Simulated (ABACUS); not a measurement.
TiPd under changes of volume

One of the cells (15.313 Å³/atom); the others are scaled copies at fixed shape and fractional positions:

```xyz
2
Lattice="2.8147 0.0000 0.0000 0.0000 2.8147 0.0000 0.0000 0.0000 3.8658" Properties=species:S:1:pos:R:3 pbc="T T T"
Pd    1.4074    1.4074    1.9329
Ti    0.0000    0.0000    0.0000
```

The cell comes from a database or a generator and needn't be the stable form of this composition.

| Item | Value |
| --- | --- |
| Program | ABACUS 3.10.1 |
| Functional | PBEsol |
| Potentials or basis | PseudoDojo NC SR 0.4.1 PBEsol standard |
| Cutoff | 1143 eV |
| Density cutoff | 4572 eV |
| Basis | plane waves |
| k mesh | 9 × 9 × 7 |
| Occupations | fermi-dirac, width 0.05 eV |
| Spin | no spin polarisation |

| volume (Å³/atom) | energy over the lowest point (meV/atom) | pressure (GPa) |
| --- | --- | --- |
| 14.395 | 11.79 | 7.3 |
| 14.701 | 2.11 | 3.1 |
| 15.007 | 0.00 | -0.7 |
| 15.313 | 4.65 | -4.0 |
| 15.620 | 15.34 | -7.0 |
| 15.926 | ? | ? |
| 16.232 | 52.28 | -12.0 |

Question: What does the run at 15.926 Å³/atom give?

Answer: Energy over the lowest point 31.41 meV/atom; pressure -9.7 GPa.

Worked out: A Birch-Murnaghan fit of order 3 (a polynomial in V^(-2/3)) to the other rows has its minimum at 14.94 Å³/atom with B0 = V·E''(V) = 176 GPa and B' = 4.5 at fixed shape and positions, which overstates the stiffness. It gives 31.41 meV/atom at 15.926 Å³/atom, against the run's 31.41, and -dE/dV = -9.7 GPa, against -9.7.

Energies are extrapolated to zero smearing.

Caveats: this set's palladium file may shift the pressure by some GPa.

Timing: 7 timed runs behind this (PBEsol equation of state; inputs of 2 atoms) took 9.2 to 12 s of wall time each (median 11 s), on 4 MPI ranks of Intel Xeon Platinum 8488C (Sapphire Rapids). Launch command: `OMP_NUM_THREADS=1 mpirun -np 4 abacus > log`. The hosts were shared with other jobs.
